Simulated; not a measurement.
The system is LiFeAs.

```
CELL_PARAMETERS angstrom
-1.50992 1.50992 4.00368
1.50992 -1.50992 4.00368
1.50992 1.50992 -4.00368
ATOMIC_POSITIONS crystal
As 0.85862 0.85862 0.00000
Fe 0.21249 0.21249 0.00000
Li 0.53459 0.53459 0.00000
```

Measurements of this composition are mostly on another form, of space group No. 129.

Base run:

| Quantity | Value |
| --- | --- |
| Program | unnamed code |
| Functional | PBE |
| Potentials or basis | built-in PAW |
| Cutoff | 420 eV (not typed: the program's choice for these potentials) |
| k mesh | 10 × 10 × 10 |
| Occupations | fermi-dirac, width 0.05 eV |
| Spin | collinear spin, ferromagnetic start |
| Starting moments | [0.0, 4.5, 0.0] μB |
| Fixed moment | 4.5 μB |

Its results: pressure 34.7 GPa; site moments As +0.33; Fe +3.27; Li +0.18 μB; largest force 1.213 eV/Å.

**Question.** The run is repeated on the same cell with these changes: fixed moment from 4.5 μB to 3 μB; moments at the start from [0.0, 4.5, 0.0] to [0.0, 3.0, 0.0]. What comes out?

**Answer.** Pressure 19.1 GPa; site moments As +0.10; Fe +2.63; Li +0.04 μB; largest force 0.722 eV/Å.

Caveats: the total moment is fixed, so each spin has its own Fermi level; a cell with one magnetic atom can't hold antiferromagnetic order, which such compounds often take; the thresholds are loose for stress; the pressure on the cell as given is tens of GPa (some runs); forces of over 1 eV/Å show positions far from the minimum, so gaps and moduli don't describe the material at rest (some runs).

Cost: of two timed runs behind this (PBE single point; inputs of 3 atoms), the shorter took 8.5 s of wall time and the longer 9.2 s, on 2 threads of Arm Neoverse V2. Launch command: `dft run input.yaml --threads 2 --pin off --max-ram 5632MiB --backend cpu --events-out ev --progress --plain --runs-dir out`. The hosts were shared, so the times are rough. The program was a development build.
